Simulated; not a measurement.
## YAlPt: competing structures

Computed with DFT PBE, scalar-relativistic, plane waves, PAW. All cells share a 420 eV cutoff and Γ-centred k meshes spaced at most 0.3 Å⁻¹ (0.19 for metals, 2π included).

Temperature and zero-point effects are left out. Larger cells and other orderings weren't all tried, so the list isn't exhaustive. For metals, differences of a few meV/atom aren't resolved. Spin–orbit coupling is left out. No run is spin-polarised.

```json
{"#": "1", "started from": "database cell", "space group": "Pnma (No. 62)", "atoms": "12", "V (Å³/atom)": "19.9", "ΔE (meV/atom)": "0", "gap on mesh (eV)": "0.00"}
{"#": "2", "started from": "sites of a reported RbLiS cell", "space group": "P4/nmm (No. 129)", "atoms": "6", "V (Å³/atom)": "20.3", "ΔE (meV/atom)": "53", "gap on mesh (eV)": "0.00"}
{"#": "3", "started from": "a random cell", "space group": "Cmme (No. 67)", "atoms": "6", "V (Å³/atom)": "26.1", "ΔE (meV/atom)": "1130", "gap on mesh (eV)": "0.00"}
```

The lowest structure: Space group Pnma (No. 62), orthorhombic, a = 6.941 Å, b = 4.431 Å, c = 7.747 Å. Around Y lie 1 Pt at 2.88 Å, 4 Pt at 3.05–3.09 Å, 6 Al at 3.09–3.29 Å, 4 Y at 3.62–3.63 Å and 1 Pt at 3.74 Å (next Y at 4.43 Å); Al is coordinated by 4 Pt at 2.62–2.66 Å, 6 Y at 3.09–3.29 Å and 2 Al at 3.20 Å; around Pt lie 4 Al at 2.62–2.66 Å, 1 Y at 2.88 Å and 4 Y at 3.05–3.09 Å. Its energy against the elements is -1.16 eV/atom. The zero of energy is the lowest elemental structures computed at the same level; no fitted shifts are applied.

Space group Pnma (No. 62). a = 6.941 Å, b = 4.431 Å, c = 7.747 Å, α = 90.00°, β = 90.00°, γ = 90.00°
| atom | site | symmetry | x | y | z |
| --- | --- | --- | --- | --- | --- |
| Y | 4c | .m. | 0.0254 | 0.2500 | 0.6839 |
| Al | 4c | .m. | 0.1489 | 0.2500 | 0.0665 |
| Pt | 4c | .m. | 0.2755 | 0.2500 | 0.3877 |

The second: Space group P4/nmm (No. 129), tetragonal, a = 4.218 Å, c = 6.858 Å. Around Y lie 5 Pt at 2.95–3.11 Å and 4 Al at 3.18 Å (next Y at 3.64 Å); around Al lie 4 Pt at 2.60 Å, 4 Al at 2.98 Å and 4 Y at 3.18 Å; Pt is coordinated by 4 Al at 2.60 Å and 5 Y at 2.95–3.11 Å.

Run times: 9 of the runs behind this took 1.9 s to 4.8 min of wall time each (median 30 s), on 1 to 4 threads of various Arm Neoverse and Intel Xeon processors (where recorded). Launch command of the longest: `dft run input.yaml --threads 1 --pin off --max-ram 2560MiB --backend cpu --events-out ev --progress --plain --runs-dir out`. Some hosts were shared, so the times are rough. The program was a development build.
